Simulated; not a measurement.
# Eu on a Zn site in ZnO, calculated

All numbers are calculated (PBE+U (Eu 6 eV), collinear spin, no spin-orbit coupling; PAW set soft_2, 420 eV, k-mesh 2×2×2 shifted by half a step), not measured. The host itself was relaxed with PBE.

The relaxed host crystal (Kohn–Sham gap 0.74 eV over the whole zone):

```cif
data_structure
_symmetry_space_group_name_H-M 'P 1'
_symmetry_Int_Tables_number 1
_cell_length_a 3.2794
_cell_length_b 3.2794
_cell_length_c 5.2932
_cell_angle_alpha 90.000
_cell_angle_beta 90.000
_cell_angle_gamma 120.000
_cell_volume 49.30
loop_
_atom_site_label
_atom_site_type_symbol
_atom_site_fract_x
_atom_site_fract_y
_atom_site_fract_z
_atom_site_occupancy
Zn1 Zn 0.66667 0.33333 0.50060 1
Zn2 Zn 0.33333 0.66667 0.00060 1
O1 O 0.66667 0.33333 0.87971 1
O2 O 0.33333 0.66667 0.37971 1
```

Supercell of 36 atoms, rows of the matrix [[1,-1,-1],[-2,-1,-1],[1,2,-1]] times the cell vectors; Eu on a Zn site at (0.667, 0.333, 0.501) in fractions of the cell above. Atoms are relaxed at the host's cell; charged cells sit in a uniform background.

Distances from the Eu atom (Å), by shell of the perfect crystal:

| shell | perfect crystal | charge +1 | charge 0 |
| --- | --- | --- | --- |
| 4 O | 2.00 | 2.19 (2.18 to 2.20) | 2.31 (2.30 to 2.33) |
| 12 Zn | 3.27 (3.25 to 3.28) | 3.35 | 3.34 (3.32 to 3.38) |
| 1 O | 3.29 | 3.21 | 3.33 |

| charge | moment of the cell (μB) | moment on Eu (μB) | 4f electrons on Eu | gap of the cell on the mesh (eV) | carriers |
| --- | --- | --- | --- | --- | --- |
| +1 | 6.00 | 5.81 | 6.1 | 1.28 | none in the bands |
| 0 | 7.00 | 6.57 | 7.0 | 0.72 | in a band of the host or near its edge |

On this mesh the host's own supercell has a gap of 1.98 eV.

Problem. What do these numbers say about the valence and the carriers?

Solution. The moment on Eu matches Eu3+ (4f6) at charge +1. At charge 0 the 4f count on Eu is 0.8 higher than at +1: part of the added electron fills a 4f level at the band edge, and no level is taken from that state.

No formation energy is given, since the elements' reference energies were found without the U used here.

Caveats: open f or d shells may hold a state above the lowest; at charge 0: bands were filled unevenly over the k points at some point of the run; semilocal functionals make gaps too small, which shifts levels too; small supercell, so energies and levels can be off by tenths of an eV; the atoms kept the symmetry of the start, so a distorted state could lie lower.

Run times: 6 of the runs behind this took 4.2 s to 3 min of wall time each (median 28 s), on 8 threads of Intel Xeon at 2.5 GHz (Skylake/Cascade Lake). Of these: PBE single point (36 atoms), 11 s; PBE cell relaxation (4 atoms), 17 s; PBE phonon run, 39 s; PBE+U relaxation (2 runs, 36 atoms), 81 s to 3 min each. Launch command: `dft run input.yaml --threads 8 --pin off --max-ram 16384MiB --backend cpu --events-out ev --progress --plain --runs-dir out`. The times give a sense of scale, and aren't a controlled comparison. The machines were shared with other jobs. The program was a development build.
